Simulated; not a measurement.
CSO under changes of volume

One of the cells (25.353 Å³/atom); the others are scaled copies at fixed shape and fractional positions:

```
S O C
1.0
     3.29399    1.90179    2.02352
    -3.29399    1.90179    2.02352
     0.00000   -3.80357    2.02352
S O C
1 1 1
Direct
  0.54100 0.54100 0.54100
  0.99149 0.99149 0.99149
  0.79770 0.79770 0.79770
```

The cell comes from a database or a generator and needn't be the stable form of this composition.

- Program: an electronic-structure code
- Functional: PBE
- Potentials or basis: built-in PAW
- Cutoff: 420 eV (not typed: the program's choice for these potentials)
- k mesh: 7 × 7 × 7
- Occupations: fermi-dirac, width 0.05 eV
- Spin: no spin polarisation

```csv
volume (Å³/atom),energy over the lowest point (meV/atom),pressure (GPa),gap on the mesh (eV),largest force (eV/Å)
23.831,20.81,4.5,5.07,2.129
24.338,9.16,2.9,5.02,1.480
24.845,?,?,?,?
25.353,0.00,0.1,4.92,0.956
25.860,1.63,-1.1,4.87,1.373
26.367,6.96,-2.2,4.82,2.057
26.874,15.58,-3.2,4.77,2.696
```

Problem. What does the run at 24.845 Å³/atom give?

Solution. Energy over the lowest point 2.35 meV/atom; pressure 1.4 GPa; gap on the mesh 4.97 eV; largest force 0.876 eV/Å.

Worked out: A Birch-Murnaghan fit of order 3 (a polynomial in V^(-2/3)) to the other rows has its minimum at 25.39 Å³/atom with B0 = V·E''(V) = 63 GPa and B' = 3.7 at fixed shape and positions, which overstates the stiffness. It gives 2.37 meV/atom at 24.845 Å³/atom, against the run's 2.35, and -dE/dV = 1.4 GPa, against 1.4. A straight line through the other rows of the gap, of slope -2.49 eV per unit of ln V, gives 4.97 eV, against the run's 4.97.

Energies are extrapolated to zero smearing.

Caveats: odd divisions of the mesh miss points on the zone boundary, where band edges often lie, so the gap on the mesh can be too wide; forces of over 1 eV/Å show positions far from the minimum, so gaps and moduli don't describe the material at rest (some runs).

A mesh can miss the band edges.

Cost: 7 timed runs behind this (PBE single point; inputs of 3 atoms) took 2.8 to 4.3 s of wall time each (median 3.2 s), on one thread of Intel Xeon at 2.3 GHz. Launch command: `dft run input.yaml --threads 1 --pin off --max-ram 3584MiB --backend cpu --events-out ev --progress --plain --runs-dir out`. The hosts were shared, so the times are rough. The program was a development build.
